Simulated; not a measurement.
## What is wrong with this input? (SnAu)

Someone meant to compute SnAu with PBE, plane waves and PAW and wrote this input.

```yaml
crystal:
  lattice:
    - [4.3139984447, 0.0, 0.0]
    - [-2.1569992223, 3.736032245, 0.0]
    - [0.0, 0.0, 5.512]
  atoms:
    - { symbol: Sn, position: [0.3333333333, 0.6666666667, 0.25] }
    - { symbol: Sn, position: [0.6666666667, 0.3333333333, 0.75] }
    - { symbol: Au, position: [0.0, 0.0, 0.0] }
    - { symbol: Au, position: [0.0, 0.0, 0.5] }
basis:
  ecutwfc: 420
kpoints:
  mp_grid: { grid: [12, 12, 8] }
hamiltonian:
  xc: pbe
  functional: pbe
scf:
  occupations: { method: gaussian, width: 0.1 }
output:
  forces: true
  stress: true
  eigenvalues: true
```

Command:

```bash
dft run input.yaml --threads 1 --pin off --max-ram 2560MiB --backend cpu --events-out ev --progress --plain --runs-dir out
```

Output, shortened:

```text
Error: YAML parse error: error: line 17 column 3: unknown field `functional`, expected one of xc, dispersion, noncollinear_xc, pseudopotentials, hubbard, deformation_potential_offset, integrals
  --> <input>:17:3
   |
15 | hamiltonian:
16 |   xc: pbe
17 |   functional: pbe
   |   ^ unknown field `functional`, expected one of xc, dispersion, noncollinear_xc, pseudopotentials, hubbard, deformation_potential_offset, integrals
18 | scf:
19 |   occupations: { method: gaussian, width: 0.1 }
   |
```

Task: Why did this happen?

Result: The fault is a key that the program doesn't know. The parser takes only the keys that it knows. The cure is the key removed, its setting being given under the right name.

Mended input, as a difference:

```diff
 hamiltonian:
-  functional: pbe
```

The mended run converges, with a pressure of 6.63 GPa, no gap.

The mended run took 18 s on 1 thread of Arm Neoverse V2 (shared host), peak memory 0.49 GiB.